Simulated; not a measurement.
Band structure of TiAu

```yaml
crystal:
  lattice:
    - [3.27894, 0.00000, 0.00000]
    - [0.00000, 3.27894, 0.00000]
    - [0.00000, 0.00000, 3.27894]
  atoms:
    - { symbol: Ti, position: [0.50000, 0.50000, 0.50000] }
    - { symbol: Au, position: [0.00000, 0.00000, 0.00000] }
```

Atom numbers follow the list: Ti1, Au2.

Structure from Materials Project entry mp-11259 (possibly hypothetical), not relaxed further.

Other magnetic orders may lie lower; this is the state that the run reached.

Spin–orbit coupling is left out, though it moves levels of the heavy atoms by tenths of an eV or more.

Level of theory: DFT, PBEsol, all-electron LAPW, scalar-relativistic.

Settings: a Γ-centred 10×10×10 k mesh, Fermi–Dirac smearing of 0.03 eV, basis error target 0.5 meV/atom, spin-polarised from start moments Ti1 1 μB, ending with a cell moment of 1.02 μB.

Points in fractions of the reciprocal vectors of this cell: Γ (0, 0, 0), X (0, 0.5, 0), M (0.5, 0.5, 0), R (0.5, 0.5, 0.5). The path joins them by straight lines in the order Γ–X–M–Γ–R–X–R–M; legs that retrace an earlier one aren't tabulated. Energies are in eV from the Fermi level.

Task: List the spin-down levels at R between -20 and 3.5 eV.

Result: -5.50 (×3), -3.16 (×2), -1.63 (×3), 2.25, 2.72 (×2).

Task: List the spin-up levels at Γ between -20 and 3.5 eV.

Result: -8.65, -6.12 (×2), -4.26 (×3), -0.09 (×2), 1.72 (×3).

Task: List the spin-up levels at X between -20 and 3.5 eV.

Result: -6.40, -5.49, -4.64 (×2), -4.01, -3.98, -2.42, -1.13, 0.09 (×2), 1.21, 2.14.

Task: What is the band gap?

Result: none: bands cross the Fermi level, a metal.

Cost: the run behind this (2 atoms in its input) took 96 s of wall time on one thread of Arm Neoverse V1, with a peak memory of 0.57 GiB. Launch command: `dft run input.yaml --threads 1 --pin off --max-ram 3072MiB --backend cpu --events-out ev --progress --plain --runs-dir out`. The host was shared, so the time is rough. The program was a development build.
